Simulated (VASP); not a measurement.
Here is a VASP 6.6.1 calculation.

INCAR

```
SYSTEM = CsI
ALGO = Fast
EDIFF = 1E-6
ENCUT = 520
GGA = CA
ISIF = 2
ISMEAR = 0
LASPH = .True.
LCHARG = .True.
LELF = .True.
LREAL = .False.
LVHAR = .True.
LWAVE = .False.
NBANDS = 15
NELM = 100
PREC = Accurate
SIGMA = 0.05
```

Contents of KPOINTS:

```
k-points
0
Gamma
  6 6 6
  0 0 0
```

File POSCAR:

```
CsI
1.0
    4.5667000000      0.0000000000      0.0000000000
    0.0000000000      4.5667000000      0.0000000000
    0.0000000000      0.0000000000      4.9320360000
Cs I
1 1
Direct
    0.0000000000      0.0000000000      0.0000000000
    0.5000000000      0.5000000000      0.5000000000
```

Potentials or basis: VASP PAW LDA potentials, release 64 (Cs_sv, I).

Command:

```bash
$ cat potpaw_LDA.64/Cs_sv/POTCAR potpaw_LDA.64/I/POTCAR > POTCAR
$ mpirun -np 1 vasp_std > vasp.out
```

Problem. What does it give for the pressure?

Solution. -1.9 GPa.

Problem. Predict the band gap on the k mesh.

Solution. 3.11 eV, indirect (least direct gap 3.21 eV).

Stress tensor (GPa, compression positive):
```
-1.50  0.00  0.00
 0.00 -1.50  0.00
 0.00  0.00 -2.78
```

Caveat: spin-orbit coupling is left out, which moves the levels of the heavy elements. A k mesh can miss the band edges.

The LDA single point behind this (2 atoms in its input) needed 31 s of wall time on one MPI rank of Intel Xeon Platinum 8488C (Sapphire Rapids). The host was shared with other jobs.
